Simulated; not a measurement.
How far is PAW off for GaAs?

```yaml
crystal:
  lattice:
    - [0.00000, 2.82685, 2.82685]
    - [2.82685, 0.00000, 2.82685]
    - [2.82685, 2.82685, 0.00000]
  atoms:
    - { symbol: Ga, position: [0.00000, 0.00000, 0.00000] }
    - { symbol: As, position: [0.75000, 0.75000, 0.75000] }
```

Atoms are numbered in the order listed.

The cell is COD entry 9008845, as deposited and not checked against the literature; nothing was relaxed.

Levels of theory: DFT, PBE, PAW with the program's default frozen-core files, scalar-relativistic; DFT, PBE, all-electron PAW with datasets made for the crystal, scalar-relativistic; DFT, PBE, all-electron LAPW, scalar-relativistic.

For PAW: a Γ-centred 11×11×11 k mesh, Fermi–Dirac smearing of 0.05 eV, cutoff 420 eV, no spin polarisation. The crystal-made all-electron datasets (AE datasets) take a cutoff of 220 eV at this cell. LAPW targets a basis error of 0.5 meV/atom. The runs share mesh, smearing and spin set-up. Plane-wave (PAW) pressures include the program's estimate of the Pulay term.

Stress and pressure are positive in compression.

Levels count from the top of the valence band.

| quantity | PAW | AE datasets | LAPW |
| --- | --- | --- | --- |
| pressure (GPa) | 3.29 | 3.29 | 3.29 |
| band gap (eV) | 0.516 | 0.522 | 0.521 |
| highest filled level at K (eV) | -2.255 | -2.254 | -2.254 |
| lowest empty level at K (eV) | 1.969 | 1.970 | 1.970 |
| highest filled level at Γ (eV) | 0.000 | 0.000 | 0.000 |
| lowest empty level at Γ (eV) | 0.516 | 0.522 | 0.521 |
| highest filled level at X (eV) | -2.674 | -2.673 | -2.673 |
| lowest empty level at X (eV) | 1.472 | 1.473 | 1.472 |

Run times: 3 timed runs behind this (inputs of 2 atoms) took 18 to 60 s of wall time each, on one thread of Arm Neoverse V1. Launch command: `dft run input.yaml --threads 1 --pin off --max-ram 2048MiB --backend cpu --events-out ev --progress --plain --runs-dir out`. The hosts were shared, so the times are rough. The program was a development build.
